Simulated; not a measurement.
Field gradients of KPH2O4 from run to run

Cell of run 1: a measured structure from the Crystallography Open Database (COD), atoms as given.

Space group Fdd2 (No. 43); a = 10.4400, b = 10.5300, c = 6.9000 Å.

| site | Wyckoff | site symmetry | x | y | z |
| --- | --- | --- | --- | --- | --- |
| K | 8a | ..2 | 0.5000 | 0.5000 | 0.5120 |
| H | 16b | 1 | 0.4625 | 0.8120 | 0.6335 |
| P | 8a | ..2 | 0.0000 | 0.0000 | 0.0000 |
| O9 | 16b | 1 | 0.5345 | 0.3840 | 0.1310 |
| O13 | 16b | 1 | 0.6160 | 0.0345 | 0.3765 |

One atom of each set is listed; the run and its k-mesh use a cell of 16 atoms with edges of 6.29, 6.26, 7.41 Å.

Relaxed positions (PBE, cell held):

K (0.5000, 0.5000, 0.5120)
H (0.4642, 0.8131, 0.6311)
P (0.0000, 0.0000, 0.9959)
O9 (0.5355, 0.3843, 0.1343)
O13 (0.6186, 0.0351, 0.3777)

All runs are DFT with the program (plane waves and PAW, scalar-relativistic unless spin–orbit coupling is named, Γ-centred meshes, Fermi–Dirac smearing where given) in this cell.

Run 1: PBE, atoms as given; 420 eV, 5×5×5 k-points, smearing 0.02 eV.
Run 2: PBE, atoms relaxed; 420 eV, 5×5×5 k-points, smearing 0.02 eV.
Run 3: r2SCAN, at the relaxed atoms; 500 eV, 5×5×5 k-points, smearing 0.02 eV.

```json
{"run": "1", "H V_zz (η)": "1.35 (0.13)", "P V_zz (η)": "-2.55 (0.49)", "O9 V_zz (η)": "10.34 (0.68)", "O13 V_zz (η)": "8.12 (0.44)"}
{"run": "2", "H V_zz (η)": "?", "P V_zz (η)": "?", "O9 V_zz (η)": "?", "O13 V_zz (η)": "?"}
{"run": "3", "H V_zz (η)": "1.43 (0.15)", "P V_zz (η)": "-3.45 (0.51)", "O9 V_zz (η)": "10.55 (0.80)", "O13 V_zz (η)": "8.63 (0.33)"}
```

V_zz in 10²¹ V/m²; 4 of the 5 sets of like atoms are followed.

**Question.** Estimate the row of run 2.

**Answer.** H: 1.55 (0.13); P: -3.30 (0.51); O9: 10.36 (0.79); O13: 8.46 (0.33). It lies nearest to run 3, from whose tensors on these sites it differs by 0.19 at most (largest principal value of the difference, on O9). Taken one at a time, the positions of the atoms (as given or relaxed) move the tensors on these sites by up to 1.09 (largest principal value of the change, on O9), the functional (r2SCAN with its higher cutoff) by 0.19 (O9).

In runs 1, 3 the atoms aren't at the calculated equilibrium (largest force 1.4, 0.64 eV/Å).

Timing: 3 timed runs behind this (inputs of 16 atoms) took 33 s to 1.7 min of wall time each, on one thread of Arm Neoverse V2. Launch command: `dft run input.yaml --threads 1 --pin off --max-ram 3072MiB --backend cpu --events-out ev --progress --plain --runs-dir out`. The hosts were shared, so the times are rough. The program was a development build.
